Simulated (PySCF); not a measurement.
**C₈H₆: NMR shifts at several levels of theory**

How much do the NMR shifts of C₈H₆ (`C#Cc1ccccc1`) depend on the level of theory, and what does each level cost?

Programs: PySCF 2.14.0, with density-fitted response routines of our own. Each step states its level of theory. These are calculated values for one molecule in the gas phase, unless marked as measured. Atoms count from 0, in the outputs and in this text.

**What is known from experiment.**

The vibrationless origin of the S₁←S₀ transition lies at 35875.7 cm⁻¹ in phenylacetylene and at 35888.6 cm⁻¹ in the isotopologue with deuterium on the acetylenic carbon, both quoted from earlier work [2]. These are 0–0 energies, not vertical excitation energies.

IR-UV ion-dip spectroscopy of a cold molecular beam seeded in argon places the out-of-plane acetylenic CH wag, ν21, at 609.4 cm⁻¹ and the out-of-plane aromatic CH wag, ν19, at 753.1 cm⁻¹ [2]. In an argon matrix at 9 K, FTIR spectra show the corresponding bands at 610 and 756 cm⁻¹ [3]. Further fundamentals from the beam are ν10 at 1021.8, ν32 at 1064.0 and the aromatic CH in-plane bend ν7 at 1481.9 cm⁻¹ [2]. The C≡C stretch, ν5, is a weak band at 2119.0 cm⁻¹, 18 cm⁻¹ wide, and the ring breathing mode ν12, at 764.8 cm⁻¹, is a weak, broad component beside the stronger ν19 band [2].

Two further beam bands of the undeuterated molecule are not fundamentals: the combination ν13+ν36 at 620.6 cm⁻¹ and the overtone 2ν21 at 1217.6 cm⁻¹ [2].

The acetylenic CH stretch appears in the argon matrix as two intense multiplets centred near 3323 and 3339 cm⁻¹, explained by Fermi resonance with a combination of one quantum of C≡C stretch and two of the out-of-plane CH bend [3]. Neither centre is therefore the unperturbed stretch, and a harmonic frequency cannot be matched to either. In C₆D₅CCD the resonance is suppressed; the CD stretch in a xenon matrix is still split, probably by different matrix sites, with its highest component at 2601.5 cm⁻¹ [3].

For the acetylenic-D isotopologue in the beam, the in-plane CD wag ν35 lies at 480.6 cm⁻¹ and the weak ν13 band at 454.3 cm⁻¹ [2]. A broad feature at 1440.8 cm⁻¹ comes mainly from the aromatic CH in-plane bend ν28, and weak combinations, ν14+ν18 and ν17+ν18, lie at 1879.3 and 1896.8 cm⁻¹ [2].

The positron binding energy is 230 ± 5 meV, from the annihilation spectrum of the gas with the phenyl CH modes defining the resonant peak [1].

Some assignments are less secure. In the deuterated species, the band at 475.7 cm⁻¹ is tentatively the out-of-plane CD wag ν22, and that at 527.2 cm⁻¹ probably the out-of-plane C≡C bend ν21 [2]. The argon-matrix bands at 689 and 647 cm⁻¹ are assigned to the acetylenic CH in-plane bend and a phenyl CH out-of-plane bend, respectively [3]; the reverse order would be usual for a monosubstituted benzene.

Spectra of benzene-discharge products show the CH deformation overtone at 1210 cm⁻¹ in several mass channels, including m/z 102, with the fundamental quoted from earlier work as around 616 cm⁻¹ [4]. As these positions are shared by several ethynyl-bearing products, the beam values of 1217.6 and 609.4 cm⁻¹ are preferable for phenylacetylene itself.

Sources

[1] "Positron annihilation and binding in aromatic and other ring molecules" (2023, arXiv:2312.02779)
[2] "The Infrared Absorption Spectrum of Phenylacetylene and its Deuterated Isotopologue in the Mid- to Far-IR" (2024, arXiv:2401.13634)
[3] "An aromatic noble-gas hydride: C6H5CCXeH" (2017, doi:10.1038/s41598-017-02869-9)
[4] "Polycyclic aromatic hydrocarbon growth in a benzene discharge explored by IR-UV action spectroscopy" (2022, doi:10.1039/d2cp01631a)

This is context; the session makes no direct comparison.

**1. The starting structure**

14 atoms, charge 0, multiplicity 1; geometry from: GFN2-xTB.

Bonds of the start (Å): C0–C1 1.20, C1–C2 1.42, C2–C3 1.39, C3–C4 1.38, C4–C5 1.39, C5–C6 1.38, C6–C7 1.38, C7–C2 1.40, C0–H8 1.05, C3–H9 1.08, C4–H10 1.08, C5–H11 1.08, C6–H12 1.08, C7–H13 1.08.

**2. Relaxing the molecule at PBE0-D3(BJ)/def2-SVP**

The job: settings as JSON, then the geometry in Å.

```
{"job": {"xc": "PBE0", "basis": "def2-SVP", "d3": "d3bj", "grid": 1, "kind": "geom"}, "charge": 0, "multiplicity": 1}
C      2.108010     1.795920     1.563330
C      1.310000     1.120520     0.973500
C      0.371730     0.320460     0.277330
C     -0.144420     0.748100    -0.944290
C     -1.058230    -0.037240    -1.620640
C     -1.462630    -1.252940    -1.088760
C     -0.953350    -1.680180     0.125780
C     -0.037460    -0.903380     0.809130
H      2.804890     2.386300     2.079110
H      0.175880     1.696100    -1.351650
H     -1.457020     0.297290    -2.567510
H     -2.174000    -1.866880    -1.621560
H     -1.270710    -2.626130     0.540450
H      0.367270    -1.232370     1.755280
```

Output:

```text
step   0  E = -307.81033011  max force = 0.014020
step   1  E = -307.81228194  max force = 0.002435
step   2  E = -307.81228532  max force = 0.003115
step   3  E = -307.81236053  max force = 0.000781
step   4  E = -307.81234476  max force = 0.001620
step   5  E = -307.81236444  max force = 0.000459
step   6  E = -307.81236613  max force = 0.000057
optimisation converged
```

Run time: 27 s. Hardware: 8 threads of AMD EPYC 7R13 (Zen 3), shared host.

Step by step:

```
step  energy from step 0 (eV)  largest force component (eV/Å)
   0                   0.0000                          0.7209
   1                  -0.0531                          0.1252
   2                  -0.0532                          0.1602
   3                  -0.0553                          0.0402
   4                  -0.0548                          0.0833
   5                  -0.0554                          0.0236
   6                  -0.0554                          0.0029
```

Distances of close pairs at the start and the end, largest changes first:

```
  bond  before (Å)  after (Å)  change (Å)
 C0–H8       1.049      1.074      +0.025
 C1–C2       1.416      1.429      +0.013
 C0–C1       1.200      1.213      +0.013
C5–H11       1.080      1.093      +0.012
C6–H12       1.081      1.093      +0.012
C4–H10       1.081      1.093      +0.012
 C2–C3       1.393      1.405      +0.012
 C3–H9       1.080      1.092      +0.011
```

The final coordinates are the input of the step that follows.

```
                         at the end point                value
  point group (found at 0.08 Å tolerance)                  C2v
rotational constants (GHz, main isotopes)  5.685, 1.526, 1.203
                        dipole moment (D)                 0.65
```

**3. Shielding tensors: PBE0/pcSseg-2**

The job: settings as JSON, then the geometry in Å.

```
{"job": {"kind": "nmr", "xc": "PBE0", "basis": "pcSseg-2", "pop": false}, "charge": 0, "multiplicity": 1}
C      2.127628     1.812898     1.585177
C      1.324083     1.128272     0.986881
C      0.378126     0.321165     0.281897
C     -0.145125     0.749902    -0.950008
C     -1.064975    -0.038340    -1.633495
C     -1.475688    -1.260794    -1.101756
C     -0.961423    -1.693700     0.120507
C     -0.041161    -0.911729     0.810602
H      2.838783     2.419579     2.114459
H      0.179799     1.707444    -1.361448
H     -1.465521     0.304672    -2.590324
H     -2.198562    -1.877490    -1.640976
H     -1.280598    -2.650417     0.540597
H      0.364595    -1.245893     1.767387
```

Level: GIAO PBE0/pcSseg-2 NMR shielding, non-relativistic, gas phase.

Output:

```text
coarse grid: 12408 points
cycle   1  E = -308.0775420285  dE =  1.281e+00  |g| = 4.095e-01  |ddm| = 2.924e+00
cycle   2  E = -308.0842905598  dE = -6.749e-03  |g| = 3.761e-01  |ddm| = 8.344e-01
cycle   3  E = -308.1205357412  dE = -3.625e-02  |g| = 5.628e-02  |ddm| = 4.223e-01
cycle   4  E = -308.1209203256  dE = -3.846e-04  |g| = 3.909e-02  |ddm| = 7.561e-02
cycle   5  E = -308.1213535252  dE = -4.332e-04  |g| = 9.952e-03  |ddm| = 4.223e-02
cycle   6  E = -308.1213727491  dE = -1.922e-05  |g| = 4.864e-03  |ddm| = 9.407e-03
cycle   7  E = -308.1213787848  dE = -6.036e-06  |g| = 1.094e-03  |ddm| = 4.352e-03
final grid: 121896 points
cycle   8  E = -308.1246086166  dE = -8.672e-05  |g| = 6.818e-03  |ddm| = 7.187e-02
cycle   9  E = -308.1246065437  dE =  2.073e-06  |g| = 7.552e-03  |ddm| = 1.409e-02
cycle  10  E = -308.1246208026  dE = -1.426e-05  |g| = 1.022e-03  |ddm| = 6.769e-03
cycle  11  E = -308.1246209762  dE = -1.736e-07  |g| = 5.868e-04  |ddm| = 1.450e-03
cycle  12  E = -308.1246210531  dE = -7.691e-08  |g| = 2.000e-04  |ddm| = 5.305e-04
cycle  13  E = -308.1246210631  dE = -1.001e-08  |g| = 4.145e-05  |ddm| = 1.819e-04
cycle  14  E = -308.1246210635  dE = -3.884e-10  |g| = 1.131e-05  |ddm| = 3.929e-05
converged SCF energy = -308.1246210635

GIAO shielding tensors (ppm)
atom      isotropic    diamagn.    paramagn.     s11        s22        s33       span
  0 C       96.875     264.492    -167.617     36.634     48.009    205.983    169.349
  1 C       94.323     260.374    -166.051    -15.261     -0.841    299.070    314.330
  2 C       51.405     249.768    -198.363    -54.102     40.839    167.479    221.582
  3 C       40.193     254.958    -214.765    -71.532     26.311    165.799    237.331
  4 C       46.576     253.071    -206.495    -67.977     32.706    175.000    242.976
  5 C       46.153     252.141    -205.989    -67.245     30.180    175.523    242.767
  6 C       46.573     253.072    -206.499    -67.982     32.707    174.994    242.976
  7 C       40.219     254.947    -214.728    -71.461     26.292    165.827    237.287
  8 H       28.195      32.445      -4.250     23.927     24.918     35.740     11.813
  9 H       23.420      31.611      -8.190     20.102     21.984     28.175      8.072
 10 H       23.702      29.828      -6.126     20.524     23.516     27.067      6.542
 11 H       23.705      28.706      -5.001     20.728     23.456     26.932      6.204
 12 H       23.702      29.824      -6.122     20.523     23.517     27.067      6.543
 13 H       23.422      31.605      -8.183     20.104     21.989     28.172      8.067
```

It took 35 s on 8 threads of AMD EPYC 7R13 (Zen 3), shared host.

The references, computed at this level on geometries of the same kind, shield at (ppm): ¹H TMS 31.25, ¹³C TMS 184.1. Their shielding less the atom's gives the shift. The references are single molecules in the gas phase. Atoms listed in one row are averaged.

```
   atoms                           environment  σ (ppm)  δ (ppm)
  C3, C7                           aromatic CH     40.2    143.9
      C5                           aromatic CH     46.2    138.0
  C4, C6                           aromatic CH     46.6    137.6
      C2           substituted aromatic carbon     51.4    132.7
      C1                         alkyne carbon     94.3     89.8
      C0                terminal alkyne carbon     96.9     87.3
 H9, H13            hydrogen on an aromatic CH    23.42     7.82
H10, H12            hydrogen on an aromatic CH    23.70     7.54
     H11            hydrogen on an aromatic CH    23.71     7.54
      H8  hydrogen on a terminal alkyne carbon    28.19     3.05
```

Ring of atoms C2, C3, C4, C5, C6, C7: NICS(0) -8.3, NICS(1) -9.8, NICS(1)zz -27.8 ppm (means of both faces).

**4. Shielding tensors: PBE/pcSseg-2**

Settings changed since step 3:

```diff
@@ -1,2 +1,2 @@
-{"job": {"kind": "nmr", "xc": "PBE0", "basis": "pcSseg-2", "pop": false}, "charge": 0, "multiplicity": 1}
+{"job": {"kind": "nmr", "xc": "PBE", "basis": "pcSseg-2", "pop": false}, "charge": 0, "multiplicity": 1}
 C      2.127628     1.812898     1.585177
```

Level: GIAO PBE/pcSseg-2 NMR shielding, non-relativistic, gas phase.

Output:

```text
coarse grid: 12408 points
cycle   1  E = -308.0024422379  dE =  1.005e+00  |g| = 5.909e-01  |ddm| = 2.940e+00
cycle   2  E = -307.9256431847  dE =  7.680e-02  |g| = 7.845e-01  |ddm| = 1.369e+00
cycle   3  E = -308.0917087179  dE = -1.661e-01  |g| = 1.384e-01  |ddm| = 8.776e-01
cycle   4  E = -308.0943191704  dE = -2.610e-03  |g| = 1.008e-01  |ddm| = 1.671e-01
cycle   5  E = -308.0968548371  dE = -2.536e-03  |g| = 3.197e-02  |ddm| = 8.263e-02
cycle   6  E = -308.0970554624  dE = -2.006e-04  |g| = 1.473e-02  |ddm| = 3.465e-02
cycle   7  E = -308.0971165809  dE = -6.112e-05  |g| = 4.251e-03  |ddm| = 1.302e-02
cycle   8  E = -308.0971211650  dE = -4.584e-06  |g| = 7.778e-04  |ddm| = 3.909e-03
final grid: 121896 points
cycle   9  E = -308.1055972152  dE = -1.315e-04  |g| = 1.087e-02  |ddm| = 9.169e-02
cycle  10  E = -308.1055682189  dE =  2.900e-05  |g| = 1.492e-02  |ddm| = 2.669e-02
cycle  11  E = -308.1056279165  dE = -5.970e-05  |g| = 2.347e-03  |ddm| = 1.382e-02
cycle  12  E = -308.1056290736  dE = -1.157e-06  |g| = 1.286e-03  |ddm| = 2.807e-03
cycle  13  E = -308.1056294759  dE = -4.023e-07  |g| = 4.318e-04  |ddm| = 1.058e-03
cycle  14  E = -308.1056295169  dE = -4.096e-08  |g| = 1.692e-04  |ddm| = 4.301e-04
cycle  15  E = -308.1056295243  dE = -7.437e-09  |g| = 5.975e-05  |ddm| = 1.548e-04
cycle  16  E = -308.1056295252  dE = -9.030e-10  |g| = 1.001e-05  |ddm| = 5.134e-05
converged SCF energy = -308.1056295252

GIAO shielding tensors (ppm)
atom      isotropic    diamagn.    paramagn.     s11        s22        s33       span
  0 C       94.618     264.775    -170.158     35.980     46.238    201.634    165.654
  1 C       87.318     261.756    -174.438    -21.054     -5.743    288.751    309.805
  2 C       48.702     250.469    -201.767    -49.905     35.854    160.159    210.064
  3 C       37.741     254.907    -217.166    -70.421     24.560    159.084    229.505
  4 C       43.656     253.090    -209.434    -67.817     30.381    168.402    236.219
  5 C       43.933     252.500    -208.567    -65.562     28.498    168.862    234.424
  6 C       43.652     253.091    -209.439    -67.823     30.382    168.396    236.219
  7 C       37.766     254.892    -217.126    -70.351     24.539    159.110    229.461
  8 H       28.197      32.495      -4.298     24.134     25.087     35.371     11.237
  9 H       23.465      31.658      -8.193     20.453     21.866     28.076      7.623
 10 H       23.726      29.759      -6.033     20.827     23.322     27.031      6.204
 11 H       23.753      28.794      -5.041     21.054     23.305     26.901      5.846
 12 H       23.726      29.755      -6.029     20.825     23.322     27.030      6.205
 13 H       23.466      31.651      -8.185     20.455     21.870     28.073      7.618
```

It took 29 s on 8 threads of AMD EPYC 7R13 (Zen 3), shared host.

This run: δ C3 141.6, C4 135.7, C5 135.5, C2 130.7, H9 7.71, H10 7.45 ppm (means over like atoms).

(Part 1 of 2 ends here.)
